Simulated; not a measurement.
Method: DFT PBE, scalar-relativistic, plane waves, PAW. All cells share a 420 eV cutoff and Γ-centred k meshes spaced at most about 0.3 Å⁻¹ (about 0.25 or finer for metals, 2π included). No spin polarisation.

Each guess is relaxed in cell and atoms at zero pressure, on a coarse mesh first where it starts far from rest and then on a converged one. The steps can't lower the symmetry of the start, but it can rise. Energies are static (0 K, no zero-point motion).

Two unrelaxed guesses for CsAs:

A.

```
Cs As
1.0
     4.09719    0.00000    0.00000
     0.00000    4.09719    0.00000
     0.00000    0.00000    7.88716
Cs As
2 2
Direct
  0.50000 0.00000 0.37217
  0.00000 0.50000 0.62783
  0.50000 0.00000 0.86516
  0.00000 0.50000 0.13484
```

B.

```
Cs As
1.0
     4.15053    0.00000    0.00000
     0.00000    4.15053    0.00000
     0.00000    0.00000    4.15053
Cs As
1 1
Direct
  0.00000 0.00000 0.00000
  0.50000 0.50000 0.50000
```

Question: Where do they end, and which end is lower?

Answer: A ends lower, by 0.40 eV/atom. A: P4/nmm at 33.1 Å³/atom → P4/nmm at 42.7 Å³/atom; B: Pm-3m at 35.8 Å³/atom → Pm-3m (caesium chloride type) at 39.6 Å³/atom. Counting As atoms around Cs (those within 1.25 times the shortest such distance or 1.15 times the sum of covalent radii, 1.27 where that leaves under three; a plus sign parts nearer from farther groups), the end of A has Cs 1+4 and the end of B has Cs 8. End of A. Conventional cell: a = 3.863 Å, c = 11.456 Å. Around Cs lie 1 As at 3.37 Å, 4 As at 3.78 Å and 4 Cs at 3.86 Å; around As lie 4 As at 2.84 Å, 1 Cs at 3.37 Å and 4 Cs at 3.78 Å. End of B. Conventional cell: a = 4.294 Å. Around Cs lie 8 As at 3.72 Å and 6 Cs at 4.29 Å; around As lie 8 Cs at 3.72 Å and 6 As at 4.29 Å.

Ends held by symmetry can be saddle points. Neither end is the lowest form computed: that has space group P-62m (No. 189), is reached from a cell as deposited in COD and lies 0.32 eV/atom below the better end. Some types were kept out of the candidates beforehand, so the set may lack a known form.
